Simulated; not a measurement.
P: the effect of functional

The system is P, a slab with vacuum.

```
P
1.0
     3.32694    0.00000    0.00000
     0.00000   35.31573    0.00000
     0.00000    0.00000    4.69304
P
4
Direct
  0.50000 0.97026 0.90785
  0.50000 0.02974 0.09215
  0.00000 0.02974 0.40785
  0.00000 0.97026 0.59215
```

The slab is cut from a database's or a generator's crystal, which needn't be the stable form of the element.

The cell isn't the ideal one: volume scaled by 1.04.

Alike in all runs:

- Program: an electronic-structure code
- Task: single point
- Potentials or basis: all-electron LAPW, scalar-relativistic
- Basis error allowed: 0.002 eV/atom
- k mesh: 8 × 1 × 6
- Occupations: fermi-dirac, width 0.05 eV
- Spin: no spin polarisation

| functional | cutoff | gap on the mesh (eV) | largest force (eV/Å) |
| --- | --- | --- | --- |
| LDA | 216 eV (chosen from the basis error) | 0.87 | 0.28 |
| PBEsol | 215 eV (chosen from the basis error) | 0.91 | 0.20 |
| r2SCAN | 215 eV (chosen from the basis error) | ? | ? |

What does the run with functional r2SCAN give?

gap on the mesh 1.13 eV; largest force 0.22 eV/Å.

A k mesh can miss the band edges.

Wall time of the runs with 4 atoms in the input: LDA single point, 23 s on 2 threads of Arm Neoverse V2; r2SCAN single point, 26 s on 2 threads of Arm Neoverse V2; PBEsol single point, 28 s on 2 threads of Arm Neoverse V1. The times give a sense of scale, and aren't a controlled comparison. The hosts were shared, so the times are rough. The program was a development build.
